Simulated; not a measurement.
## Trial structures of CaHBr

CaHBr was placed in 5 structures, taken from a database of computed structures, borrowed from other compounds or built from prototypes, and relaxed with PBEsol and then r2SCAN+rVV10, symmetry kept. Energies are static, from a final single point; gaps are the least over its mesh and special points. Computed values for non-magnetic cells; some structures come from databases, others from prototypes and may be hypothetical.

```
                         start   ends in  volume (Å³/atom)  energy, r2SCAN+rVV10 (meV/atom)  gap, r2SCAN+rVV10 (eV)     shaken (PBEsol)
          NaSnP type (No. 186)    P6_3mc             21.52                              122                    3.72  returns (12 atoms)
         NaBeAs type (No. 194)  P6_3/mmc             19.35                              829                    0.69       falls 682 meV
           CrClO type (No. 59)      Pmmn             23.50                              211                    4.26       falls 135 meV
database cell P4/nmm (6 atoms)    P4/nmm             19.30                                0                    4.43  returns (12 atoms)
           AlClO type (No. 59)      Pmmn             23.49                              211                    4.26       falls 135 meV
```
Energies count from the lowest cell; the last column tells what a randomly displaced small cell does when relaxed without symmetry, which tests only the distortions that fit it.

Of the symmetric cells the lowest is the one started from database cell P4/nmm (6 atoms), which ends in P4/nmm (No. 129), 122 meV an atom below the next (NaSnP type (No. 186)). Other structures, not tried here, could lie lower.

The start from CrClO type (No. 59) relaxes into the same structure as AlClO type (No. 59). The falls are PBEsol's, in meV an atom on the shaken cell's own mesh; a cell that falls isn't a minimum, and its place in the table may change once it distorts.

The cells in order of energy (the first three):
- database cell P4/nmm (6 atoms): P4/nmm, 19.30 Å³ an atom. Ca has 4 H at 2.31 Å and 4 Br at 3.01 Å; H has 4 Ca at 2.31 Å; Br has 4 Ca at 3.01 Å.
- NaSnP type (No. 186): P6_3mc, 21.52 Å³ an atom. Ca has 3 H at 2.30 Å and 4 Br at 2.95–2.96 Å; H has 3 Ca at 2.30 Å; Br has 4 Ca at 2.95–2.96 Å.
- AlClO type (No. 59): Pmmn, 23.49 Å³ an atom. Around Ca lie 2 H at 2.18 Å and 4 Br at 2.92–3.06 Å; around H lie 2 Ca at 2.18 Å; around Br lie 4 Ca at 2.92–3.06 Å.

The lowest symmetric cell:
```
Ca H Br
1.0
     3.83256    0.00000    0.00000
     0.00000    3.83256    0.00000
     0.00000    0.00000    7.88229
Ca H Br
2 2 2
Direct
  0.00000 0.50000 0.16353
  0.50000 0.00000 0.83647
  0.50000 0.50000 0.00000
  0.00000 0.00000 0.00000
  0.00000 0.50000 0.67023
  0.50000 0.00000 0.32977
```

Spin-orbit coupling is left out.

Wall time of the runs: r2SCAN+rVV10 single point (5 runs, 6 atoms), 9.7 to 15 s each on 2 threads; PBEsol relaxation (10 runs, 6 to 12 atoms), 9.3 s to 4.6 min each on 2 threads, plus one NVIDIA H100 GPU for 5 of the runs; r2SCAN+rVV10 relaxation (5 runs, 6 atoms), 29 to 51 s each on 2 threads. They ran on 2 threads of AMD EPYC 7R13 (Zen 3), plus one NVIDIA H100 GPU for 5 of the runs. Each time covers all that its run computed. The hosts were shared, and the program was a development build.
